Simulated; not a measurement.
# B13C2: further runs on the relaxed cell

An exercise on one series of results from a longer session: the logs are not shown, and one member is left open.

Program: an electronic-structure code. Level of theory: DFT PBE, scalar-relativistic, plane waves, PAW. These are calculated values, not measurements.

1 further run of the same task is left out (set aside as unsound or not needed).

## The system as given

The structure is trigonal, space group R-3m (No. 166). Conventional cell: a = 5.657 Å, b = 5.657 Å, c = 12.119 Å, α = 90.00°, β = 90.00°, γ = 120.00°. B (site symmetry -3m) has 2 C at 1.44 Å as nearest neighbours. B (site symmetry m) has 1 C at 1.61 Å and 5 B at 1.79 to 1.82 Å as nearest neighbours. B (site symmetry m) has 6 B at 1.77 to 1.82 Å as nearest neighbours. C (site symmetry 3m) is surrounded by 4 B at 1.44 to 1.61 Å.

As a file:

```
B C
1.0
     2.82839    1.63297    4.03952
    -2.82839    1.63297    4.03952
     0.00000   -3.26594    4.03952
B C
13 2
Direct
  0.50000 0.50000 0.50000
  0.80356 0.31833 0.80356
  0.80356 0.80356 0.31833
  0.31833 0.80356 0.80356
  0.68167 0.19644 0.19644
  0.19644 0.68167 0.19644
  0.19644 0.19644 0.68167
  0.00779 0.32384 0.00779
  0.00779 0.00779 0.32384
  0.32384 0.00779 0.00779
  0.67616 0.99221 0.99221
  0.99221 0.67616 0.99221
  0.99221 0.99221 0.67616
  0.61913 0.61913 0.61913
  0.38087 0.38087 0.38087
```

It goes back to an entry of the Materials Project.

It is the result of an earlier relaxation at this level (volume 7.46 Å³/atom; gap on the mesh: none (metal)).

Set-up of the first run:

input.yaml

```yaml
crystal:
  lattice:
    - [2.7998150377, 1.6164739657, 3.9987137354]
    - [-2.7998150377, 1.6164739657, 3.9987137354]
    - [0.0, -3.2329479314, 3.9987137354]
  atoms:
    - { symbol: B, position: [0.5, 0.5, 0.5] }
    - { symbol: B, position: [0.8035575406, 0.3183252279, 0.8035575406] }
    - { symbol: B, position: [0.8035575406, 0.8035575406, 0.3183252279] }
    - { symbol: B, position: [0.3183252279, 0.8035575406, 0.8035575406] }
    - { symbol: B, position: [0.6816747721, 0.1964424594, 0.1964424594] }
    - { symbol: B, position: [0.1964424594, 0.6816747721, 0.1964424594] }
    - { symbol: B, position: [0.1964424594, 0.1964424594, 0.6816747721] }
    - { symbol: B, position: [0.0077878872, 0.323836666, 0.0077878872] }
    - { symbol: B, position: [0.0077878872, 0.0077878872, 0.323836666] }
    - { symbol: B, position: [0.323836666, 0.0077878872, 0.0077878872] }
    - { symbol: B, position: [0.676163334, 0.9922121128, 0.9922121128] }
    - { symbol: B, position: [0.9922121128, 0.676163334, 0.9922121128] }
    - { symbol: B, position: [0.9922121128, 0.9922121128, 0.676163334] }
    - { symbol: C, position: [0.6191277366, 0.6191277366, 0.6191277366] }
    - { symbol: C, position: [0.3808722634, 0.3808722634, 0.3808722634] }
basis:
  ecutwfc: 420
kpoints:
  mp_grid: { grid: [9, 9, 9] }
hamiltonian:
  xc: pbe
scf:
  occupations: { method: gaussian, width: 0.1 }
output:
  forces: true
  stress: true
  eigenvalues: true
  write_density: true
  write_potential: true
  elf: true
  volumetric_format: npy
relax:
  adjacent_minimum: "off"
  f_tol: 0.01
  max_steps: 30
  cell: { stress_tol: 0.1, fix: [volume] }
```

On the command line:

```sh
$ dft run input.yaml --threads 4 --pin off --max-ram 10240MiB --backend cpu --events-out ev --progress --plain --runs-dir out
```

Steps of the session up to this table: The cell scaled to 0.97 of its volume; The cell scaled to 1.03 of its volume; Volume × 0.94; The cell scaled to 1.06 of its volume; The cell scaled to 0.91 of its volume; The cell scaled to 1.10 of its volume; Point at V/V0 = 0.88.

One of the session's tables, all rows but one given; the rest of the session is left out.

| volume (Å³/atom) | energy above the lowest point (meV/atom) | pressure (GPa) |
| --- | --- | --- |
| 6.567 | 89.7 | 35.29 |
| 6.791 | 48.0 | 24.59 |
| 7.015 | 20.4 | 15.25 |
| 7.239 | ? | ? |
| 7.463 | 0.0 | 0.00 |
| 7.687 | 4.4 | -6.18 |
| 7.911 | 16.9 | -11.56 |
| 8.209 | 44.2 | -17.63 |

**Question.** Estimate the row for volume (Å³/atom) = 7.239.

Worked estimate for «energy above the lowest point (meV/atom)». A straight line through the neighbours (7.015, 20.4) and (7.463, 0.0) gives 20.4 + (0.0 − 20.4) × (7.239 − 7.015) / (7.463 − 7.015) = 10.2; a parabola fitted to 4 rows on both sides gives 4.9.

As computed: energy above the lowest point (meV/atom): 4.9; pressure (GPa): 7.10. In «energy above the lowest point (meV/atom)» the line misses by +5.3 and the parabola by 0.0.

Wall-clock times with 15 atoms in the input, where recorded: PBE fixed-volume relaxation (7 runs), 20 to 26 s each; PBE cell relaxation, 28 s. They ran on 4 threads of Arm Neoverse V2. The times give a sense of scale, and aren't a controlled comparison. The hosts were shared with other jobs. The program was a development build.
